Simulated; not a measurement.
**Ta2Se: a Ta atom hops into a vacancy**

One Ta atom is taken out of a 2×2×1 supercell of Ta2Se. How high is the barrier for its neighbour Ta11, 2.85 Å away, to move into the hole? The program relaxes both ends, then the band.

Program: an electronic-structure code. Level of theory: DFT PBE, plane waves, PAW, scalar-relativistic, no spin polarisation. These are calculated values, not measurements.

## (1) The starting structure

The cell holds 23 atoms (Se8Ta15): a = 6.718 Å, b = 6.718 Å, c = 9.786 Å, α = 90.00°, β = 90.00°, γ = 90.00°.

The empty site lies at (0.80, 7.58, 10.52) Å, and Ta11 starts at (2.52, 5.86, 9.04) Å. All atoms were shaken by about 0.02 Å to break the symmetry.

The coordinates stand in the first input below.

## (2) Relaxing the ends and the band

crystal.atoms is the first end and neb.final_atoms the second, which differs in Ta11 alone.

Contents of input.yaml:

```yaml
crystal:
  lattice:
    - [6.718124, 0.0, 0.0]
    - [0.0, 6.718124, 0.0]
    - [0.0, 0.0, 9.785569]
  atoms:
    - { symbol: Ta, position: [0.12491821, 0.12505814, 0.75385125] }
    - { symbol: Ta, position: [0.37676984, 0.37122176, 0.24376871] }
    - { symbol: Se, position: [0.13182534, 0.12102118, 0.36497169] }
    - { symbol: Se, position: [0.37802709, 0.3727054, 0.63476362] }
    - { symbol: Ta, position: [0.37817016, 0.37742167, 0.9203798] }
    - { symbol: Ta, position: [0.12124274, 0.62104957, 0.75717909] }
    - { symbol: Ta, position: [0.37116002, 0.87311903, 0.24372141] }
    - { symbol: Se, position: [0.12634936, 0.62019758, 0.36888252] }
    - { symbol: Se, position: [0.37200497, 0.87935046, 0.63216803] }
    - { symbol: Ta, position: [0.13075528, 0.62750879, 0.0745221] }
    - { symbol: Ta, position: [0.37558678, 0.87282118, 0.92349483] }
    - { symbol: Ta, position: [0.62594306, 0.12666322, 0.75689204] }
    - { symbol: Ta, position: [0.87764048, 0.38144018, 0.246311] }
    - { symbol: Se, position: [0.62324858, 0.12383431, 0.36358032] }
    - { symbol: Se, position: [0.87383784, 0.37089283, 0.62950311] }
    - { symbol: Ta, position: [0.62514417, 0.12660255, 0.07752564] }
    - { symbol: Ta, position: [0.87861347, 0.37433097, 0.92040861] }
    - { symbol: Ta, position: [0.62066809, 0.62670574, 0.75560982] }
    - { symbol: Ta, position: [0.87118864, 0.88036591, 0.24417944] }
    - { symbol: Se, position: [0.62634472, 0.62495315, 0.3627242] }
    - { symbol: Se, position: [0.88114764, 0.87974762, 0.63519751] }
    - { symbol: Ta, position: [0.62639311, 0.62765825, 0.07928808] }
    - { symbol: Ta, position: [0.87477743, 0.87534951, 0.92835617] }
kpoints:
  mp_grid: { grid: [2, 2, 2] }
magnetization:
  spin_polarized: false
scf:
  occupations: { method: gaussian, width: 0.1 }
hamiltonian:
  pseudopotentials: { kind: paw }
  xc: pbe
basis:
  ecutwfc: 420
neb:
  images: 3
  relax_end_points: true
  climbing: true
  f_tol: 0.05
  max_iterations: 40
  order_check: false
  final_atoms:
    - { symbol: Ta, position: [0.12491821, 0.12505814, 0.75385125] }
    - { symbol: Ta, position: [0.37676984, 0.37122176, 0.24376871] }
    - { symbol: Se, position: [0.13182534, 0.12102118, 0.36497169] }
    - { symbol: Se, position: [0.37802709, 0.3727054, 0.63476362] }
    - { symbol: Ta, position: [0.37817016, 0.37742167, 0.9203798] }
    - { symbol: Ta, position: [0.12124274, 0.62104957, 0.75717909] }
    - { symbol: Ta, position: [0.37116002, 0.87311903, 0.24372141] }
    - { symbol: Se, position: [0.12634936, 0.62019758, 0.36888252] }
    - { symbol: Se, position: [0.37200497, 0.87935046, 0.63216803] }
    - { symbol: Ta, position: [0.13075528, 0.62750879, 0.0745221] }
    - { symbol: Ta, position: [0.11866912, 1.12770336, 1.07505208] }
    - { symbol: Ta, position: [0.62594306, 0.12666322, 0.75689204] }
    - { symbol: Ta, position: [0.87764048, 0.38144018, 0.246311] }
    - { symbol: Se, position: [0.62324858, 0.12383431, 0.36358032] }
    - { symbol: Se, position: [0.87383784, 0.37089283, 0.62950311] }
    - { symbol: Ta, position: [0.62514417, 0.12660255, 0.07752564] }
    - { symbol: Ta, position: [0.87861347, 0.37433097, 0.92040861] }
    - { symbol: Ta, position: [0.62066809, 0.62670574, 0.75560982] }
    - { symbol: Ta, position: [0.87118864, 0.88036591, 0.24417944] }
    - { symbol: Se, position: [0.62634472, 0.62495315, 0.3627242] }
    - { symbol: Se, position: [0.88114764, 0.87974762, 0.63519751] }
    - { symbol: Ta, position: [0.62639311, 0.62765825, 0.07928808] }
    - { symbol: Ta, position: [0.87477743, 0.87534951, 0.92835617] }
```

The run is started by

```
$ dft run input.yaml --threads 4 --pin off --max-ram 8192MiB --backend cpu --events-out ev --progress --plain --runs-dir out
```

What it wrote, cut to the lines that bear on the results:

```text
Warning: neb: disabling space-group detection — the band's intermediate images generally break the endpoint symmetry, so no spatial operation reduces the k-mesh or symmetrises the density, except that a semilocal band can use its path's symmetry ahead of convergence; time reversal is [...]
Warning: RAYON_NUM_THREADS=4 ignored (pool sized by the plan → 4); use --threads N
[...]
Pseudopotentials: kind: paw
Pseudopotential: Ta, paw, valence charge 13, recommended cutoff 420 eV (normal), Ta.paw
Pseudopotential: Se, paw, valence charge 16, recommended cutoff 420 eV (normal), Se.paw
Functional definition: PBE
[...]
parallel-image band execution: 2 concurrent image workers
NEB image 0
Crystal: 23 atoms, lattice volume = 441.654 Å³
Basis set: ecut = 420 eV, 8625 PW (Γ), exchange–correlation on 90×90×144 points (8 copies of the dense FFT grid, shifted against one another)
Bands: 194, of which v1, the nominal top of the filled ones, is band 162 counted from 1 (161 counted from 0)
Symmetry: 1 space group operations
k-points: 8
[...]
SCF iter   1: F=—  HF=-192743.418184 eV  |F-HF|=—  |Δ(HF+E_count)|=         —  Δρ=6.90e-3  dr2=2.53e-1  ethr=1.77e-3  ⟨swp⟩=5.5  Hψ=5616  notcnv=0  defer=2
[...]
NSCF: frozen V_eff on 8 k-points
NEB image 4
[...]
NSCF: frozen V_eff on 8 k-points
NEB end point (image 0): max|allowed force component| = 1.145e0 eV/Å (the criterion of neb.relax_end_points is 1.000e-2)
NEB end point (image 4): max|allowed force component| = 1.205e0 eV/Å (the criterion of neb.relax_end_points is 1.000e-2)
NEB image 0, for its relaxation
[...]
NEB image 0, for its relaxation
[...]
NEB image 0, for its relaxation
[...]
SCF iter   8: F=—  HF=-192743.792625 eV  |F-HF|=—  |Δ(HF+E_count)|=   5.06e-7  Δρ=7.81e-6  dr2=5.60e-7  ethr=2.43e-9  ⟨swp⟩=2.0  Hψ=1826  notcnv=0  defer=164
```

## (3) The log goes on

The log, continued, cut to the lines that bear on the results:

```text
SCF iter   9: F=-192743.792625 eV  HF=-192743.792625 eV  |F-HF|=2.66e-8  |Δ(HF+E_count)|=   1.15e-7  Δρ=2.45e-6  dr2=6.11e-8  ethr=3.10e-11  ⟨swp⟩=5.0  Hψ=5442  notcnv=0
[...]
NEB image 0, for its relaxation
[...]
NEB image 0, for its relaxation
[...]
NEB image 0, for its relaxation
[...]
NEB image 0
[...]
NSCF: frozen V_eff on 8 k-points
NEB end point (image 0): relaxed in 45 SCF iterations, 0.420435 eV lower, largest move of an atom 0.103 Å; not tested for a saddle point
NEB image 4, for its relaxation
[...]
NEB image 4, for its relaxation
[...]
NEB image 4, for its relaxation
[...]
NEB image 4, for its relaxation
[...]
NEB image 4, for its relaxation
[...]
NEB image 4, for its relaxation
SCF iter   1: F=—  HF=-192743.808515 eV  |F-HF|=—  |Δ(HF+E_count)|=         —  Δρ=1.32e-4  dr2=1.71e-4  ethr=4.42e-7  ⟨swp⟩=4.0  Hψ=2988  notcnv=0  defer=157
[...]
```

## (4) The output, continued

Output, continued, cut to the lines that bear on the results:

```text
SCF iter   2: F=—  HF=-192743.808500 eV  |F-HF|=—  |Δ(HF+E_count)|=   1.56e-5  Δρ=7.18e-5  dr2=6.15e-5  ethr=5.30e-8  ⟨swp⟩=1.6  Hψ=1797  notcnv=0  defer=159
[...]
NEB image 4
[...]
NSCF: frozen V_eff on 8 k-points
NEB end point (image 4): relaxed in 44 SCF iterations, 0.421198 eV lower, largest move of an atom 0.117 Å; not tested for a saddle point
NEB image 1
[...]
NEB image 2
[...]
NEB image 3
[...]
SCF iter   9: F=-192742.721442 eV  HF=-192742.721442 eV  |F-HF|=2.97e-8  |Δ(HF+E_count)|=   2.11e-8  Δρ=1.51e-6  dr2=2.46e-8  ethr=3.10e-11  ⟨swp⟩=4.0  Hψ=5331  notcnv=0
[...]
NEB iter   1: max|band force component| = 9.655e-1 eV/Å  barrier→ = 1.3020 eV  barrier← = 1.3020 eV  Δτ_max = 0.1996 Å  (57 SCF iters)
[...]
NEB iter   4: max|band force component| = 3.475e-1 eV/Å  barrier→ = 0.9513 eV  barrier← = 0.9513 eV  CI = image 2  Δτ_max = 0.1000 Å  (27 SCF iters)
[...]
    - { symbol: Ta, position: [0.880575043694499, 0.3703279300050827, 0.2424932300178219] }
    - { symbol: Se, position: [0.6316627884399137, 0.12341551558697582, 0.36659734641989616] }
    - { symbol: Se, position: [0.8635950987953568, 0.3873066981395898, 0.6316313732431224] }
    - { symbol: Ta, position: [0.6330050160510883, 0.1304868050506568, 0.07870857926793427] }
    - { symbol: Ta, position: [0.8835788285611345, 0.36732364332589645, 0.9271022279033451] }
    - { symbol: Ta, position: [0.6141087942929432, 0.6367937335590134, 0.7627046558181471] }
    - { symbol: Ta, position: [0.881263705137489, 0.8740282886802083, 0.23905972010019677] }
    - { symbol: Se, position: [0.6300690777186376, 0.6208339966036547, 0.36688298865992536] }
    - { symbol: Se, position: [0.8652416125339588, 0.8796020318888733, 0.6358836006398604] }
    - { symbol: Ta, position: [0.6217231466144345, 0.6291794795314322, 0.07406365513255658] }
    - { symbol: Ta, position: [0.8709854754052168, 0.8753888431991672, 0.924856398707055] }
```

It took 10 min on 4 threads of Intel Xeon Platinum 8259CL at 2.50GHz (Skylake/Cascade Lake), shared host; peak memory 3 GiB.

## (5) The band, image by image

The 3 inner images lie between the fixed ends 0 and 4. Energy is taken from image 0, and the path length is the program's own coordinate along the band.

| image | path (Å) | energy (eV) | Ta11 x y z (Å) | band force (eV/Å) |
| --- | --- | --- | --- | --- |
| 0 | 0.000 | 0.0000 | 2.49 5.91 9.08 | - |
| 1 | 0.497 | 0.5022 | 2.23 6.18 9.31 | 0.036 |
| 2* | 0.994 | 0.9277 | 1.94 6.47 9.60 | 0.050 |
| 3 | 1.899 | 0.9250 | 1.38 7.02 10.01 | 0.049 |
| 4 | 2.805 | 0.0000 | 0.88 7.53 10.49 | - |

The star marks the climbing image.

image, energy (eV) and a bar:
```
        0      0.000 
        1      0.502 ################
        2      0.928 ##############################
        3      0.925 ##############################
        4      0.000
```

How the highest energy settled:

| iteration | highest image above image 0 (eV) | largest band force (eV/Å) |
| --- | --- | --- |
| 1 | 1.3020 | 0.965 |
| 2 | 2.4365 | 2.427 |
| 3 | 0.9808 | 0.477 |
| 4 | 0.9513 | 0.347 |
| 5 | 0.9217 | 0.148 |
| 6 | 0.9293 | 0.176 |
| 7 | 0.9236 | 0.144 |
| 8 | 0.9294 | 0.150 |
| 9 | 0.9204 | 0.127 |
| 10 | 0.9330 | 0.121 |
| 11 | 0.9324 | 0.121 |
| 12 | 0.9300 | 0.082 |
| 13 | 0.9277 | 0.050 |

Positions of all images (Å):

```xyz
23
Lattice="6.718 0.000 0.000 0.000 6.718 0.000 0.000 0.000 9.786" Properties=species:S:1:pos:R:3 pbc="T T T" image=0 dE=0.0000
Ta    0.845    0.841    7.330
Ta    2.528    2.525    2.365
Se    0.845    0.841    3.482
Se    2.534    2.531    6.186
Ta    2.491    2.487    9.080
Ta    0.845    4.200    7.423
Ta    2.528    5.876    2.365
Se    0.845    4.200    3.586
Se    2.534    5.870    6.186
Ta    0.845    4.200    0.764
Ta    2.490    5.913    9.080
Ta    4.204    0.841    7.423
Ta    5.879    2.525    2.365
Se    4.204    0.841    3.586
Se    5.873    2.531    6.186
Ta    4.204    0.841    0.764
Ta    5.917    2.487    9.080
Ta    4.204    4.200    7.368
Ta    5.879    5.876    2.365
Se    4.204    4.200    3.625
Se    5.873    5.870    6.186
Ta    4.204    4.200    0.740
Ta    5.917    5.914    9.080
23
Lattice="6.718 0.000 0.000 0.000 6.718 0.000 0.000 0.000 9.786" Properties=species:S:1:pos:R:3 pbc="T T T" image=1 dE=0.5022
Ta    0.790    0.896    7.287
Ta    2.550    2.493    2.348
Se    0.868    0.817    3.528
Se    2.502    2.574    6.204
Ta    2.511    2.546    9.065
Ta    0.795    4.232    7.438
Ta    2.549    5.855    2.424
Se    0.870    4.161    3.591
Se    2.502    5.902    6.238
Ta    0.813    4.175    0.779
Ta    2.228    6.176    9.310
Ta    4.171    0.891    7.438
Ta    5.920    2.484    2.342
Se    4.243    0.815    3.591
Se    5.813    2.591    6.174
Ta    4.229    0.872    0.779
Ta    5.922    2.482    9.069
Ta    4.155    4.249    7.428
Ta    5.911    5.854    2.348
Se    4.242    4.161    3.603
Se    5.829    5.902    6.204
Ta    4.188    4.216    0.733
Ta    5.858    5.893    9.065
23
Lattice="6.718 0.000 0.000 0.000 6.718 0.000 0.000 0.000 9.786" Properties=species:S:1:pos:R:3 pbc="T T T" image=2 dE=0.9277
Ta    0.788    0.898    7.274
Ta    2.532    2.483    2.339
Se    0.853    0.833    3.577
Se    2.494    2.591    6.222
Ta    2.523    2.552    9.050
Ta    0.780    4.242    7.445
Ta    2.527    5.877    2.447
Se    0.856    4.160    3.587
Se    2.495    5.908    6.224
Ta    0.809    4.151    0.770
Ta    1.938    6.465    9.604
Ta    4.162    0.906    7.445
Ta    5.916    2.488    2.373
Se    4.244    0.829    3.587
Se    5.802    2.602    6.181
Ta    4.253    0.877    0.770
Ta    5.936    2.468    9.072
Ta    4.126    4.278    7.463
Ta    5.920    5.872    2.339
Se    4.233    4.171    3.590
Se    5.813    5.909    6.222
Ta    4.177    4.227    0.725
Ta    5.851    5.881    9.050
23
Lattice="6.718 0.000 0.000 0.000 6.718 0.000 0.000 0.000 9.786" Properties=species:S:1:pos:R:3 pbc="T T T" image=3 dE=0.9250
Ta    0.821    0.865    7.360
Ta    2.574    2.507    2.349
Se    0.853    0.832    3.540
Se    2.493    2.577    6.208
Ta    2.540    2.586    9.026
Ta    0.818    4.254    7.456
Ta    2.570    5.834    2.512
Se    0.854    4.154    3.572
Se    2.494    5.909    6.222
Ta    0.822    4.183    0.743
Ta    1.380    7.024   10.007
Ta    4.150    0.867    7.456
Ta    5.931    2.472    2.348
Se    4.250    0.831    3.572
Se    5.838    2.566    6.200
Ta    4.221    0.863    0.743
Ta    5.891    2.513    9.065
Ta    4.155    4.248    7.417
Ta    5.897    5.829    2.349
Se    4.263    4.141    3.625
Se    5.827    5.911    6.208
Ta    4.137    4.267    0.725
Ta    5.817    5.864    9.026
23
Lattice="6.718 0.000 0.000 0.000 6.718 0.000 0.000 0.000 9.786" Properties=species:S:1:pos:R:3 pbc="T T T" image=4 dE=0.0000
Ta    0.838    0.847    7.414
Ta    2.522    2.522    2.357
Se    0.833    0.853    3.594
Se    2.522    2.522    6.193
Ta    2.522    2.522    9.015
Ta    0.838    4.197    7.414
Ta    2.522    5.881    2.449
Se    0.833    4.192    3.594
Se    2.522    5.881    6.298
Ta    0.876    4.235    0.700
Ta    0.876    7.527   10.486
Ta    4.206    0.847    7.414
Ta    5.881    2.522    2.412
Se    4.212    0.853    3.594
Se    5.881    2.522    6.154
Ta    4.168    0.809    0.700
Ta    5.881    2.522    9.040
Ta    4.206    4.197    7.414
Ta    5.881    5.881    2.357
Se    4.212    4.192    3.594
Se    5.881    5.881    6.193
Ta    4.168    4.235    0.700
Ta    5.881    5.881    9.015
```

## (6) Results

```
                    quantity                                                                   value
      relaxation of the ends  0.420 eV lower, moves up to 0.10 Å; 0.421 eV lower, moves up to 0.12 Å
            barrier forwards                                                                 0.93 eV
           barrier backwards                                                                 0.93 eV
second end relative to first                                                                0.000 eV
               highest image                                                   2 of 0 to 4, climbing
             band iterations                                                                      13
```

The top lies 0.93 eV above the first end, or 36 kT at room temperature, which at an assumed attempt frequency of 10^13 s⁻¹ means a rate near 10^-3 s⁻¹. Both ends agree in energy to 1 meV. The input switches the test of curvatures off, so the top was not shown to be a first-order saddle. In 23 atoms the vacancy feels its images, and neither cell size nor mesh was tested. The k-mesh is coarse for this cell.
